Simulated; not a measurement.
Runs of the program on EuAl2Ge2. The structure is trigonal, space group P-3m1 (No. 164). Conventional cell: a = 4.214 Å, b = 4.214 Å, c = 7.320 Å, α = 90.00°, β = 90.00°, γ = 120.00°. Eu (site symmetry -3m) is surrounded by 6 Ge at 3.13 Å and 6 Al at 3.60 Å. Ge (site symmetry 3m) has 4 Al at 2.53 to 2.71 Å as nearest neighbours. Al (site symmetry 3m) is surrounded by 4 Ge at 2.53 to 2.71 Å.

```tsv
task	level	spin	cell	k mesh	smearing	points for each segment of the path	gap on the mesh (eV)	pressure (GPa)	moment (μB)	relaxed volume (Å³/atom)	largest force (eV/Å)
relaxation of cell and atoms	BLYP+D4	collinear, ferromagnetic start	relaxed	7 × 7 × 4	fermi-dirac 0.05 eV	-	-	0.0	6.84	21.98	-
relaxation of cell and atoms	PBEsol+D4	collinear, ferromagnetic start	relaxed	7 × 7 × 4	fermi-dirac 0.05 eV	-	-	0.0	6.83	20.94	-
relaxation of cell and atoms	PBE+D4	collinear, ferromagnetic start	relaxed	7 × 7 × 4	fermi-dirac 0.05 eV	-	-	0.0	6.83	21.52	-
band structure	PBEsol	non-collinear, ferromagnetic start, SOC	as given	5 × 5 × 3	fermi-dirac 0.05 eV	14	none	-2.7	6.87	-	0.30
relaxation of cell and atoms	BLYP+D3(BJ)	collinear, ferromagnetic start	relaxed	7 × 7 × 4	fermi-dirac 0.05 eV	-	-	0.0	6.84	21.40	-
single point	PBE	collinear, ferromagnetic start	as given	7 × 7 × 4	gaussian 0.015 eV	-	none	0.0	6.89	-	(d)
relaxation of cell and atoms	revPBE+D4	collinear, ferromagnetic start	relaxed	7 × 7 × 4	fermi-dirac 0.05 eV	-	-	0.0	6.84	21.52	-
band structure	RPBE	collinear, ferromagnetic start	as given	7 × 7 × 4	fermi-dirac 0.05 eV	14	none	(b)	(a)	-	(c)
```

Alike in all rows: potentials or basis built-in PAW; cutoff (eV) 420.

**Question.** Fill in the values left out.

**Answer.** (a) 6.90; (b) 1.8; (c) 0.38; (d) 0.34.

Caveats: without U or exact exchange the f levels are misplaced, which can close gaps and shift moments and volumes; spin-orbit coupling is left out, which moves the levels of the heavy elements (some runs); the PAW data sets come from PBE, with cores solved anew for the run's functional, which leaves a small shift of forces and pressure (some runs); the plane-wave basis is chosen anew once the cell has moved, so the energies of steps on either side of that aren't comparable (some runs); the thresholds are loose for stress (some runs).

A k mesh can miss the band edges, and rows without SOC leave out spin-orbit coupling on Eu, Ge.

A gap of «none» marks a metal or a gap under the smearing width.

Cost: 8 timed runs behind this (inputs of 5 atoms) took 6.3 s to 4.4 min of wall time each (median 21 s), on 2 threads of various AMD EPYC and Intel Xeon processors. Among them: PBE single point, 6.3 s; PBE+D4 cell relaxation, 14 s; BLYP+D4 cell relaxation, 20 s; revPBE+D4 cell relaxation, 21 s; BLYP+D3(BJ) cell relaxation, 22 s; PBEsol band structure with spin-orbit coupling, 4.4 min. Launch command: `dft run input.yaml --threads 2 --pin off --max-ram 5632MiB --backend cpu --events-out ev --progress --plain --runs-dir out`. This isn't a like-for-like benchmark. The hosts were shared, so the times are rough. The program was a development build.
